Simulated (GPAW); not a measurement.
# CdO (P6_3mc) in GPAW: reference runs

Aim: a first look at CdO with PBE, on the cell as given.

Everything below comes from runs of GPAW 26.7.0. Logs are shortened: lines on timing, memory, paths and dates and some standing lists are left out, and cuts for length are marked. The log counts tension as positive stress, the text compression.

## (1) The structure

It takes space group P6_3mc (No. 186, hexagonal). The conventional cell has a = 3.644 Å, b = 3.644 Å, c = 5.728 Å, α = 90.00°, β = 90.00°, γ = 120.00°. Cd (site symmetry 3m) is surrounded by 4 O at 2.20 to 2.22 Å. O (site symmetry 3m) has 4 Cd at 2.20 to 2.22 Å as nearest neighbours.

Measurements of this composition are mostly on another form, of space group No. 225.

## (2) Single point, PBE

run.py reads:

```python
from ase import Atoms
from ase.dft.bandgap import bandgap
from ase.io import write
from ase.units import GPa
from gpaw import GPAW, PW

atoms = Atoms(['Cd', 'Cd', 'O', 'O'],
              cell=[[3.6438946123, 0.0, 0.0],
                    [-1.8219473062, 3.155705303, 0.0],
                    [0.0, 0.0, 5.72849411]],
              scaled_positions=[[0.3333333333, 0.6666666667, 0.99866152],
                                [0.6666666667, 0.3333333333, 0.49866152],
                                [0.3333333333, 0.6666666667, 0.38623848],
                                [0.6666666667, 0.3333333333, 0.88623848]],
              pbc=True)

calc = GPAW(mode=PW(800),
            xc='PBE',
            kpts={'size': (8, 8, 5), 'gamma': True},
            occupations={'name': 'fermi-dirac', 'width': 0.05},
            nbands=31,
            convergence={'density': 1e-05, 'energy': 1e-05},
            maxiter=150,
            txt='gpaw.txt')
atoms.calc = calc
energy = atoms.get_potential_energy()
forces = atoms.get_forces()
stress = atoms.get_stress()
calc.write('gs.gpw')
write('result.traj', atoms)
print(f'Energy: {energy:.6f} eV')
print('Forces (eV/A):')
print(forces.round(4))
print('Stress (GPa):', (stress / GPa).round(3))
print('Fermi level:', round(calc.get_fermi_level(), 4), 'eV')
print(f'Gap: {bandgap(calc)[0]:.4f} eV, direct: {bandgap(calc, direct=True)[0]:.4f} eV')
```

Potentials or basis: GPAW PAW data sets (gpaw-data 1.2.1), pw.

Started as:

```
OMP_NUM_THREADS=1 python run.py
```

gpaw.txt:

```text
__  _  _
 | _ |_)|_||  |
 |__||  | ||/\| - 26.7.0

Input parameters:
  mode=PW(ecut=800.0),
  convergence={'density': 1e-05, 'energy': 1e-05},
  kpts=MonkhorstPack(size=(8, 8, 5), gamma=True),
  maxiter=150,
  nbands=31,
  occupations=Occupations(name='fermi-dirac', width=0.05),
  xc=XC(name='PBE')

Diagonalizing LCAO Hamiltonian
Converting LCAO to pw mode

        Cd
           O

        O  Cd

Atoms  # Å, Bohr magnetons
|   | symbol |         x |        y |        z |    initial magnetic moments |
|---|--------|-----------|----------|----------|-----------------------------|
| 0 |     Cd | -0.000000 | 2.103804 | 5.720827 | ( 0.0000,  0.0000,  0.0000) |
| 1 |     Cd |  1.821947 | 1.051902 | 2.856580 | ( 0.0000,  0.0000,  0.0000) |
| 2 |      O | -0.000000 | 2.103804 | 2.212565 | ( 0.0000,  0.0000,  0.0000) |
| 3 |      O |  1.821947 | 1.051902 | 5.076812 | ( 0.0000,  0.0000,  0.0000) |

Unit cell  # Å
| periodic |         x |        y |        z |  lengths |     angles |
|----------|-----------|----------|----------|----------|------------|
|      yes |  3.643895 | 0.000000 | 0.000000 | 3.643895 |  90.000000 |
|      yes | -1.821947 | 3.155705 | 0.000000 | 3.643895 |  90.000000 |
|      yes |  0.000000 | 0.000000 | 5.728494 | 5.728494 | 120.000000 |

Number of symmetries: 6
Symmetry operations  # r_c * U_cc + t_c -> r_c
|   | kind |            matrix            |
|---|------|------------------------------|
| 0 |  σ   |  1, 1, 0,  0,-1, 0,  0, 0, 1 |
| 1 |  E   |  1, 0, 0,  0, 1, 0,  0, 0, 1 |
| 2 |  C3  |  0, 1, 0, -1,-1, 0,  0, 0, 1 |
| 3 |  σ   |  0,-1, 0, -1, 0, 0,  0, 0, 1 |
| 4 |  σ   | -1, 0, 0,  1, 1, 0,  0, 0, 1 |
| 5 |  C3  | -1,-1, 0,  1, 0, 0,  0, 0, 1 |

BZ-sampling:
  Number of BZ points: 320
  Number of IBZ points: 40

  Monkhorst-Pack size: [8, 8, 5]
  Monkhorst-Pack shift: [0.0625, 0.0625, 0.0]

K-points  # in reciprocal-cell coordinates
|     |                                coordinates |     weight |
|-----|--------------------------------------------|------------|
|   0 | (  0.00000000,   0.00000000,   0.00000000) | 0.00312500 |
|   1 | (  0.00000000,   0.00000000,   0.20000000) | 0.00625000 |
|   2 | (  0.00000000,   0.00000000,   0.40000000) | 0.00625000 |
|   3 | (  0.12500000,   0.00000000,  -0.40000000) | 0.01875000 |
|   4 | (  0.12500000,   0.00000000,  -0.20000000) | 0.01875000 |
|   5 | (  0.12500000,   0.00000000,   0.00000000) | 0.01875000 |
|   6 | (  0.12500000,   0.00000000,   0.20000000) | 0.01875000 |
|   7 | (  0.12500000,   0.00000000,   0.40000000) | 0.01875000 |
|   8 | (  0.25000000,  -0.12500000,   0.00000000) | 0.01875000 |
|   9 | (  0.25000000,  -0.12500000,   0.20000000) | 0.03750000 |
| ... |                                            |            |
|  39 | (  0.50000000,   0.50000000,   0.40000000) | 0.01875000 |

Plane wave coefficients: 3429
Cutoff: 800.0 eV

Spin-components: 1 (collinear spins)
Bands:           31
Projectors:      22
Spin-degeneracy: 2
Datatype:        complex128

Parallelization:
  kpt:    1
  domain: 1
  band:   1

Density:
  Valence electrons: 36.0
  Components: 1
  Grid points: [24 24 40]
  Charge: 0.0  # |e|

Potential:
  Grid points: [24 24 40]

species:
  Cd:
    name:    Cadmium
    Z:       48.0
    valence: 12
    core:    36
    charge:  0.0  # [|e|]
    compensation charges:
      type: gauss
      rc: 0.38  # [Å]
      lmax: 2
    cutoffs:
      filter: 2.12  # [Å]
      core: 2.62  # [Å]
    projectors
    | kind |    occ | energy [eV] | rcut [Å] |
    |------|--------|-------------|----------|
    |   5s |  2.000 |      -5.655 |    1.191 |
    |   5p |  0.000 |      -1.186 |    1.228 |
    |   4d | 10.000 |     -11.739 |    1.164 |
    |    s |        |      21.556 |    1.191 |
    |    p |        |      26.026 |    1.228 |
    |    d |        |      15.473 |    1.164 |

    Using partial waves for Cd as LCAO basis

  O:
    name:    Oxygen
    Z:       8.0
    valence: 6
    core:    2
    charge:  0.0  # [|e|]
    compensation charges:
      type: gauss
      rc: 0.21  # [Å]
      lmax: 2
    cutoffs:
      filter: 1.17  # [Å]
      core: 0.83  # [Å]
    projectors
    | kind |    occ | energy [eV] | rcut [Å] |
    |------|--------|-------------|----------|
    |   2s |  2.000 |     -23.961 |    0.688 |
    |   2p |  4.000 |      -9.029 |    0.598 |
    |    s |        |       3.251 |    0.688 |
    |    p |        |      18.182 |    0.598 |
    |    d |        |       0.000 |    0.619 |

    Using partial waves for O as LCAO basis

Reference energy: -308427.941275  # eV

eigensolver:
  PPCG
  Converge bands: occupied
  niter=2

density mixing:
  MSR1-Mixer
  Pratt-step length: 0.05
  Maximum mixing coefficient: 0.75
  Old densities: 10
  SVD Regularization: 0.005
  Good broyden scale: 1.0
  Trust region scale: 1.0
  Backstep threshold: 4.0
  History deletion threshold: 6.0
  Fourier metric: weight=20.0, sigma=0.015

occupation numbers:
  Fermi-Dirac:
    width: 0.0500  # eV

poisson solver:
  ecut: 6400.0  # eV

xc functional:
  name: PBE with 2 nearest neighbor stencil

convergence criteria:
- Maximum integral of absolute [dens]ity change: 1e-05 electrons / valence electron
- Maximum [total energy] change in last 3 cyles: 1e-05 eV / valence electron
- Maximum integral of absolute [eigenst]ate change: 4e-08 eV^2 / valence electron
maximum number of iterations: 150

SCF iterations
|iter     | |      energy | eigst |  dens |
|---------|-|-------------|-------|-------|
|iter:   1| |  -20.253585 | -0.39 |       |
|iter:   2| |  -19.018754 | -1.89 | -0.92 |
|iter:   3| |  -16.374802 | -0.72 | -0.98 |
|iter:   4| |  -16.341111 | -2.96 | -1.51 |
|iter:   5| |  -16.330742 | -3.26 | -1.73 |
|iter:   6| |  -16.330729 | -4.88 | -2.85 |
|iter:   7| |  -16.330780c| -5.85 | -3.19 |
|iter:   8| |  -16.330781c| -6.77 | -4.16 |
|iter:   9| |  -16.330779c| -7.27 | -4.27 |
|iter:  10| |  -16.330779c| -8.00c| -4.86 |
|iter:  11| |  -16.330779c| -8.33c| -5.26c|

Converged in 11 steps
Energy contributions relative to reference atoms: (reference = -308427.941275)

Energy contributions:
  Kinetic:          52.595095
  Coulomb:         -47.838160
  Zero:              0.433812
  External:          0.000000
  Xc:              -21.520912
  Entropy:          -0.001228
  Spinorbit:         0.000000
  ----------------------------
  Free energy:     -16.331393
  Extrapolated:    -16.330779

dipole moment: (-0.000008, -0.000014, 19.877968)  # |e|*Ang

Fermi level: 3.841
Eigenvalues  # (at kpt = [0.000, 0.000, 0.000])
| band index |      eig [eV] | occ [0-2] |
|------------|---------------|-----------|
|          0 |       -13.058 |     2.000 |
|        ... |               |           |
|         11 |        -1.999 |     2.000 |
|         12 |        -0.180 |     2.000 |
|         13 |         3.122 |     2.000 |
|         14 |         3.122 |     2.000 |
|         15 |         3.543 |     1.995 |
|         16 |         3.673 |     1.932 |
[... 8 lines left out ...]
|         25 |        16.753 |     0.000 |
|         26 |        17.967 |     0.000 |
|        ... |               |           |
|         30 |        20.794 |     0.000 |

No gap
No difference between direct/indirect transitions

Forces  # eV/Ang
|        x |        y |        z |
|----------|----------|----------|
|  0.00000 |  0.00000 | -0.00621 |  # Cd   0
| -0.00000 |  0.00000 | -0.00632 |  # Cd   1
| -0.00000 |  0.00000 |  0.00632 |  # O    2
|  0.00000 | -0.00000 |  0.00633 |  # O    3

Stress tensor  # eV/Ang^3
|         x |         y |         z |
|-----------|-----------|-----------|
| -0.013029 | -0.000000 | -0.000000 |
| -0.000000 | -0.013029 |  0.000000 |
| -0.000000 |  0.000000 | -0.013120 |

# Writing to gs.gpw (mode='')
```

It took 3.2 min on 1 thread of Intel Xeon at 2.50GHz (Skylake/Cascade Lake), shared host; peak memory 0.25 GiB.

What came out:

```yaml
Free_energy: -16.3314 eV
Pressure: 2.1 GPa
Largest_force: 0.006 eV/Å
Band_gap_on_the_k_mesh: none (metal or under the smearing width)
```

Forces on the atoms (eV/Å):
```
Cd   0.000  0.000 -0.006
Cd   0.000  0.000 -0.006
O    0.000  0.000  0.006
O    0.000  0.000  0.006
```
